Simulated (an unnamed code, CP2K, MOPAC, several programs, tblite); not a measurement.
Energy against volume for LiC (Immm) from a database structure, at fixed shape and fractional coordinates, computed by several methods (PBE and r2SCAN, where shown, with plane waves in the unnamed code); the cell shown is that of r2SCAN. With free coordinates or axes held, a curve is too stiff, and on another method's shape its minimum isn't the method's own volume. The symmetry is Immm (No. 71, orthorhombic); a = 3.611 Å, b = 4.822 Å, c = 5.358 Å in the conventional setting, 11.66 Å³ an atom. Around Li lie 6 C at 2.20–2.37 Å; around C lie 1 C at 1.25 Å and 6 Li at 2.20–2.37 Å. Calculated for a static, non-magnetic cell. Energies count from each curve's lowest point; fits are third-order Birch-Murnaghan.

```yaml
crystal:
  lattice:
    - [-1.80540, 2.41098, 2.67887]
    - [1.80540, -2.41098, 2.67887]
    - [1.80540, 2.41098, -2.67887]
  atoms:
    - { symbol: Li, position: [0.73875, 0.23875, 0.50000] }
    - { symbol: Li, position: [0.26125, 0.76125, 0.50000] }
    - { symbol: C, position: [0.87045, 0.00000, 0.87045] }
    - { symbol: C, position: [0.12955, 0.00000, 0.12955] }
```

GFN1-xTB (tblite), on the shape of the cell shown, as a cluster of 96 atoms at the zone centre:
```
V (Å³/atom)  E (meV/atom)
     10.261        105.89
     10.961         40.08
     11.661          7.50
     12.360          0.00
     13.060         11.60
```
V₀ = 12.25 Å³ an atom and B₀ = 79 GPa.

light PBE (260 eV and a coarse mesh), on the shape of the cell shown:
```
V (Å³/atom)  E (meV/atom)
     10.728         38.20
     11.194         18.81
     11.661          4.69
     12.127          0.00
     12.593          7.04
     13.060         20.69
```
The points scatter about the fit by more than 0.3 meV an atom, since at so low a cutoff the number of plane waves jumps with the volume, so no fit is quoted.

Q: PBE/SZV (CP2K), on the shape of the cell shown, gives
```csv
V (Å³/atom),E (meV/atom)
10.261,82.57
10.961,24.46
11.661,0.00
12.360,1.26
13.060,22.25
```
What equilibrium volume and bulk modulus follow?

A: V₀ = 11.96 Å³ an atom and B₀ = 89 GPa.

PM7 (MOPAC), on the shape of the cell shown, as a cluster of 96 atoms at the zone centre:
```csv
V (Å³/atom),E (meV/atom)
10.261,73.03
10.961,15.11
11.661,0.00
12.360,14.90
13.060,47.69
```
V₀ = 11.62 Å³ an atom and B₀ = 111 GPa.

r2SCAN, on the shape of its own relaxed cell:
```tsv
V (Å³/atom)	E (meV/atom)
10.961	12.02
11.311	2.87
11.661	0.00
12.010	2.61
12.360	9.99
```
V₀ = 11.66 Å³ an atom and B₀ = 83 GPa.

Wall time of the runs, where recorded: PBE single point in the unnamed code (6 runs, 4 atoms), 0.34 to 0.43 s each on 2 threads; r2SCAN single point in the unnamed code (5 runs, 4 atoms), 3.9 to 4 s each on 2 threads. They ran on Arm Neoverse V2. Each time covers all that its run computed. The hosts were shared, and the unnamed code was a development build.
